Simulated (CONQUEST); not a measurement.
The system is SrN2.

```
CELL_PARAMETERS angstrom
3.81104 0.00000 0.00000
0.00000 3.81104 0.00000
0.00000 0.00000 6.29007
ATOMIC_POSITIONS crystal
Sr 0.00000 0.00000 0.00000
Sr 0.50000 0.50000 0.50000
N 0.00000 0.00000 0.40071
N 0.50000 0.50000 0.90071
N 0.00000 0.00000 0.59929
N 0.50000 0.50000 0.09929
```

The cell comes from a database or a generator and needn't be the stable form of this composition.

- Program: CONQUEST 1.3
- Task: single point
- Functional: PBE
- Potentials or basis: PseudoDojo NC PBE, DZP, grid cutoff 150 Ha
- k mesh: 7 × 7 × 4
- Occupations: fermi-dirac, width 0.05 eV
- Spin: no spin polarisation

On this cell: pressure 4.0 GPa; largest force 1.361 eV/Å; band gap on the k mesh none (metal or under the smearing width).

The same run follows on a disturbed copy (atoms moved at random, drawn with an rms of 0.05 Å):

```
Sr N
1.0
     3.81104    0.00000    0.00000
     0.00000    3.81104    0.00000
     0.00000    0.00000    6.29007
Sr N
2 4
Direct
  0.49119 0.50290 0.49505
  0.99119 0.00290 0.99505
  0.49121 0.50200 0.89712
  0.99121 0.00200 0.39712
  0.49386 0.49795 0.09184
  0.99386 0.99795 0.59184
```

Task: What does the disturbed cell give?

Result: The energy (extrapolated to zero smearing) moves by +18.0 meV/atom; pressure 6.3 GPa; largest force 3.130 eV/Å; band gap on the k mesh none (metal or under the smearing width).

Forces on the atoms (eV/Å):
```
Sr   0.024 -0.057 -0.016
Sr   0.024 -0.057 -0.016
N   -0.006  0.021 -3.120
N   -0.006  0.021 -3.120
N   -0.015  0.036  3.129
N   -0.015  0.036  3.129
```

Stress tensor (GPa, compression positive):
```
 2.61 -0.02  0.03
-0.02  2.58 -0.13
 0.03 -0.13 13.65
```

Caveats: the box holds several primitive cells, so bands are folded and the points are those of the box's own zone; the basis of atomic orbitals isn't converged, which shifts pressures, moduli and gaps; forces of over 1 eV/Å show positions far from the minimum, so gaps and moduli don't describe the material at rest (some runs).

Of two timed runs behind this (PBE single point), the shorter took 2.1 min of wall time and the longer 2.6 min, on one thread of Intel Xeon Platinum 8488C (Sapphire Rapids). Launch command: `Conquest`. The hosts were shared with other jobs.
